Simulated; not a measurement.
Crystal: CrSBr.

```
Br Cr S
1.0
     3.54046    0.00000    0.00000
     0.00000    4.75547    0.00000
     0.00000    0.00000    8.39404
Br Cr S
2 2 2
Direct
  0.50000 0.50000 0.33404
  0.00000 0.00000 0.66596
  0.00000 0.50000 0.12126
  0.50000 0.00000 0.87874
  0.00000 0.00000 0.07050
  0.50000 0.50000 0.92950
```

The cell is a database's computed one.

Base run:

- Program: an electronic-structure code
- Functional: PBE
- Potentials or basis: built-in PAW
- Cutoff: 420 eV (not typed: the program's choice for these potentials)
- k mesh: 8 × 6 × 3
- Occupations: fermi-dirac, width 0.05 eV
- Spin: no spin polarisation

Its results: band gap on the k mesh none (metal or under the smearing width); pressure -4.7 GPa; largest force 0.405 eV/Å.

Q: The run is repeated on the same cell with these changes: k mesh from 8 × 6 × 3 to 6 × 4 × 3; spin from no spin polarisation to non-collinear spin, random start. What comes out?

A: Band gap on the k mesh 0.43 eV, direct; pressure 0.2 GPa; net moment 6.00 μB per cell; largest force 0.136 eV/Å.

Several settings changed at once, so the effect can't be laid on one alone.

Caveats: semilocal functionals often make such compounds metallic where correlation or magnetic order opens a gap, which also shifts bond lengths (some runs); odd divisions of the mesh miss points on the zone boundary, where band edges often lie, so the gap on the mesh can be too wide (some runs); the starting moments weren't kept (some runs).

A k mesh can miss the band edges.

Of two timed runs behind this (PBE single point; inputs of 6 atoms), the shorter took 8 s of wall time and the longer 2.3 min, on 2 threads of Arm Neoverse V1. Launch command: `dft run input.yaml --threads 2 --pin off --max-ram 5632MiB --backend cpu --events-out ev --progress --plain --runs-dir out`. The hosts were shared, and the program was a development build.
